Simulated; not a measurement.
Runs of the program on SnTe. It takes space group Fm-3m (No. 225, cubic). Conventional cell: a = 6.302 Å, b = 6.302 Å, c = 6.302 Å, α = 90.00°, β = 90.00°, γ = 90.00°. Around Te (site symmetry m-3m) lie 6 Sn at 3.15 Å. Sn (site symmetry m-3m) has 6 Te at 3.15 Å as nearest neighbours.

```csv
task,level,potentials or basis,k mesh,cutoff (eV),basis error allowed,mesh quality,pressure (GPa)
band structure,r2SCAN,"all-electron LAPW, scalar-relativistic",7 × 7 × 7,185,0.001 eV/atom,not flagged,1.5
single point,HSE06,all-electron PAW datasets made for the crystal,4 × 4 × 4,270,-,coarse,(a)
single point,PBE0,all-electron PAW datasets made for the crystal,4 × 4 × 4,270,-,coarse,1.5
single point,PBE,all-electron PAW datasets made for the crystal,4 × 4 × 4,240,-,coarse,1.8
```

Alike in all rows: no spin polarisation; cell as given; smearing fermi-dirac 0.05 eV.

Problem. Estimate the missing entries.

Solution. (a) 1.1.

Caveats: some runs use coarse meshes.

The runs don't all hold the same shells in valence.

Wall-clock times with 2 atoms in the input: PBE single point, 3.2 s; r2SCAN band structure, 13 s; HSE06 single point, 56 s; PBE0 single point, 82 s. They ran on one thread of AMD EPYC 7R43 (Zen 3). The times give a sense of scale, and aren't a controlled comparison. The hosts were shared with other jobs. The program was a development build.
